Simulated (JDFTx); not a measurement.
Crystal: AsP.

```xyz
2
Lattice="1.8426 1.0638 3.3263 -1.8426 1.0638 3.3263 0.0000 -2.1277 3.3263" Properties=species:S:1:pos:R:3 pbc="T T T"
As    0.0000    0.0000    7.7089
P     0.0000    0.0000    2.2700
```

The cell comes from a database or a generator and needn't be the stable form of this composition.

- Program: JDFTx 1.7.0 (patched build)
- Task: single point
- Functional: PBE
- Potentials or basis: PseudoDojo-SR-PBE-0.5-standard
- Cutoff: 1143 eV
- Density cutoff: 9143 eV
- k mesh: 9 × 9 × 9
- Occupations: fermi-dirac, width 0.05 eV
- Spin: no spin polarisation

On this cell: pressure -0.3 GPa; largest force 0.021 eV/Å; band gap on the k mesh none (metal or under the smearing width).

The same run follows on a disturbed copy (atoms moved at random, drawn with an rms of 0.05 Å):

```
CELL_PARAMETERS angstrom
1.84263 1.06384 3.32627
-1.84263 1.06384 3.32627
0.00000 -2.12769 3.32627
ATOMIC_POSITIONS crystal
As 0.77926 0.77912 0.76788
P 0.22736 0.22317 0.23744
```

Q: What does the disturbed cell give?

A: The energy (extrapolated to zero smearing) moves by +2.9 meV/atom; pressure 0.0 GPa; largest force 0.248 eV/Å; band gap on the k mesh none (metal or under the smearing width).

Forces on the atoms (eV/Å):
```
As   0.027 -0.227 -0.096
P   -0.027  0.227  0.096
```

Stress tensor (GPa, compression positive):
```
-0.54  0.00 -0.15
 0.00 -0.05  1.13
-0.15  1.13  0.71
```

Time and hardware: of two timed runs behind this (PBE single point; inputs of 2 atoms), the shorter took 5.6 min of wall time and the longer 25 min, on one thread of Arm Neoverse V2. Launch command: `jdftx -c 1 -i AsP.in -o AsP.out`. The hosts were shared with other jobs, which can slow a run.
